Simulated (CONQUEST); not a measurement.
The system is SnS.

```
Sn S
1.0
     3.98700    0.00000    0.00000
     0.00000    4.33400    0.00000
     0.00000    0.00000   11.20000
Sn S
4 4
Cartesian
  2.9903 3.8148 9.8627
  0.9968 1.6478 6.9373
  2.9903 2.6862 4.2627
  0.9968 0.5192 1.3373
  2.9903 2.2567 1.6710
  0.9968 0.0897 3.9290
  2.9903 4.2443 7.2710
  0.9968 2.0773 9.5290
```

```yaml
Program: CONQUEST 1.3
Task: single point
Functional: PBE
Potentials_or_basis: PseudoDojo NC PBE, SZP, grid cutoff 120 Ha
k_mesh: 7 × 6 × 3
Occupations: fermi-dirac, width 0.05 eV
Spin: no spin polarisation
```

On this cell: pressure 4.9 GPa; largest force 0.607 eV/Å; band gap on the k mesh 0.95 eV, indirect (least direct gap 1.09 eV).

The same run follows on a disturbed copy (atoms moved at random, drawn with an rms of 0.05 Å):

```xyz
8
Lattice="3.9870 0.0000 0.0000 0.0000 4.3340 0.0000 0.0000 0.0000 11.2000" Properties=species:S:1:pos:R:3 pbc="T T T"
Sn    2.9920    3.7861    9.8261
Sn    1.0199    1.6405    6.9326
Sn    2.9746    2.7168    4.2721
Sn    1.0058    0.4986    1.3431
S     2.9579    2.2830    1.7082
S     0.9769    0.0696    3.8696
S     2.9502    4.1932    7.2546
S     1.0391    2.0838    9.5897
```

Q: What changes?

A: The energy moves by +11.6 meV/atom; pressure 5.3 GPa; largest force 1.104 eV/Å; band gap on the k mesh 0.93 eV, indirect (least direct gap 1.09 eV).

Forces on the atoms (eV/Å):
```
Sn   0.180  0.649  0.760
Sn  -0.204  0.277 -0.168
Sn  -0.002 -0.561  0.491
Sn  -0.125 -0.145 -0.906
S    0.159  0.163 -0.529
S   -0.009  0.572  0.944
S    0.276 -0.220 -0.529
S   -0.277 -0.735 -0.055
```

Stress tensor (GPa, compression positive):
```
 5.39  0.20 -0.02
 0.20  4.14 -0.21
-0.02 -0.21  6.26
```

Caveats: the atomic basis is small; spin-orbit coupling is left out, which moves the levels of the heavy elements; an odd mesh through Γ misses points on the zone boundary, where band edges often lie; the basis of atomic orbitals isn't converged, which shifts pressures, moduli and gaps.

Cost: of two timed runs behind this (PBE single point), the shorter took 41 s of wall time and the longer 55 s, on one thread of Intel Xeon 6975P-C (Granite Rapids). Launch command: `Conquest`. The hosts were shared with other jobs, which can slow a run.
